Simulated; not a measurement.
Runs of the program on LaGe2Pd2. The structure is tetragonal, space group I4/mmm (No. 139). Conventional cell: a = 4.390 Å, b = 4.390 Å, c = 10.104 Å, α = 90.00°, β = 90.00°, γ = 90.00°. La (site symmetry 4/mmm) has 8 Pd at 3.35 Å and 10 Ge at 3.35 to 3.80 Å as nearest neighbours. Pd (site symmetry -4m2) is surrounded by 4 Ge at 2.54 Å. Ge (site symmetry 4mm) has 1 Ge at 2.51 Å and 4 Pd at 2.54 Å as nearest neighbours. The cell is a database's computed one.

| level | cutoff (eV) | gap on the mesh (eV) | pressure (GPa) | relaxed volume (Å³/atom) | largest force (eV/Å) |
| --- | --- | --- | --- | --- | --- |
| r2SCAN | 500 | none | 0.0 | (a) | 0.01 |
| revPBE | 420 | none | 0.0 | 20.19 | - |
| RPBE | 420 | none | 0.0 | (b) | - |
| BLYP | 420 | none | 0.0 | 21.10 | - |
| PBEsol | 420 | none | 0.0 | 18.95 | 0.01 |

Alike in all rows: task relaxation of cell and atoms; potentials or basis built-in PAW; no spin polarisation; cell relaxed; k mesh 9 × 9 × 9; smearing fermi-dirac 0.05 eV.

Q: Fill in the values left out.

A: (a) 19.47; (b) 20.33.

Caveats: the plane-wave basis is chosen anew once the cell has moved, so the energies of steps on either side of that aren't comparable; the PAW data sets come from PBE, with cores solved anew for the run's functional, which leaves a small shift of forces and pressure; the magnetic or orbital state may not be the lowest (some runs).

A k mesh can miss the band edges, and the runs leave out spin-orbit coupling on Ge, La, Pd.

A gap of «none» marks a metal or a gap under the smearing width.

Wall-clock times with 5 atoms in the input: revPBE cell relaxation, 47 s; PBEsol cell relaxation, 52 s; BLYP cell relaxation, 56 s; RPBE cell relaxation, 57 s; r2SCAN cell relaxation, 60 s. They ran on 2 threads of Arm Neoverse V2. Launch command: `dft run input.yaml --threads 2 --pin off --max-ram 5632MiB --backend cpu --events-out ev --progress --plain --runs-dir out`. The times give a sense of scale, and aren't a controlled comparison. The hosts were shared, and the program was a development build.
